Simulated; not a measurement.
**YbB6: the effect of functional**

Crystal: YbB6.

```
Yb B
1.0
     4.14440    0.00000    0.00000
     0.00000    4.14440    0.00000
     0.00000    0.00000    4.14440
Yb B
1 6
Cartesian
  0.0000 0.0000 0.0000
  2.0722 2.0722 3.2865
  2.0722 2.0722 0.8579
  2.0722 3.2865 2.0722
  3.2865 2.0722 2.0722
  2.0722 0.8579 2.0722
  0.8579 2.0722 2.0722
```

Alike in all runs:

* Program: an electronic-structure code
* Task: band structure
* Potentials or basis: built-in PAW
* Cutoff: 420 eV (not typed: the program's choice for these potentials)
* k mesh: 5 × 5 × 5
* Occupations: fermi-dirac, width 0.05 eV
* Spin: collinear spin, ferromagnetic start
* Starting moments: [1.0, 0.0, 0.0, 0.0, 0.0, 0.0, 0.0] μB

Task: One run gave: pressure -2.9 GPa; largest force 1.61 eV/Å. Which functional did it use?
A. PBE
B. LDA
C. PBEsol

Result: C.

```csv
functional,pressure (GPa),largest force (eV/Å)
LDA,-7.4,1.40
PBE,0.0,1.62
PBEsol,-2.9,1.61
```

Caveats: forces of over 1 eV/Å show positions far from the minimum, so gaps and moduli don't describe the material at rest; the starting moments weren't kept; the PAW data sets come from PBE, with cores solved anew for the run's functional, which leaves a small shift of forces and pressure (some runs).

Wall times with 7 atoms in the input: PBE band structure, 2.5 s; PBEsol band structure, 2.6 s; LDA band structure, 3.9 s. They ran on 4 threads of Intel Xeon 6975P-C (Granite Rapids). The times give a sense of scale, and aren't a controlled comparison. The hosts were shared, so the times are rough. The program was a development build.
